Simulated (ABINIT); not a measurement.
Runs of ABINIT 10.8.3 (patched build) on NbRh. The structure is tetragonal, space group P4/mmm (No. 123). The conventional cell has a = 2.842 Å, b = 2.842 Å, c = 3.809 Å, α = 90.00°, β = 90.00°, γ = 90.00°. Around Rh (site symmetry 4/mmm) lie 8 Nb at 2.77 Å and 4 Rh at 2.84 Å. Around Nb (site symmetry 4/mmm) lie 8 Rh at 2.77 Å and 4 Nb at 2.84 Å. 

```tsv
task	level	cell	cutoff (eV)	fine-grid cutoff	cell freedom (optcell)	cutoff smearing ecutsm (Ha)	optimiser (ionmov)	force stop (Ha/bohr)	gap on the mesh (eV)	pressure (GPa)
single point	PBE	as given	517	1034.03 eV	-	-	-	-	none	(a)
single point	SCAN	as given	517	1034.03 eV	-	-	-	-	none	1.0
single point	WC	as given	517	1034.03 eV	-	-	-	-	none	0.3
relaxation of cell and atoms	PBE+D2	relaxed	435	870.764 eV	2	0.5	2	0.0002	none	0.0
single point	LDA	as given	517	1034.03 eV	-	-	-	-	none	-5.9
```

Alike in all rows: potentials or basis JTH PAW PBE v2.0; no spin polarisation; k mesh 9 × 9 × 7; smearing fermi-dirac 0.05 eV.

Task: Estimate the missing entries.

Result: (a) 6.9.

Caveats: the PAW data sets were made with another functional, which shifts forces and pressure a little (some runs); pairwise dispersion overbinds metals, which lowers pressure and volume (some runs).

A k mesh can miss the band edges, and the runs leave out spin-orbit coupling on Nb, Rh.

A gap of «none» marks a metal or a gap under the smearing width.

Wall time of the runs with 2 atoms in the input: LDA single point, 35 s; PBE single point, 36 s; WC single point, 36 s; SCAN single point, 2 min; PBE+D2 cell relaxation, 2.6 min. They ran on one thread of Arm Neoverse V1. Launch command: `abinit run.abi > log 2>&1`. The times give a sense of scale, and aren't a controlled comparison. The hosts were shared, so the times are rough.
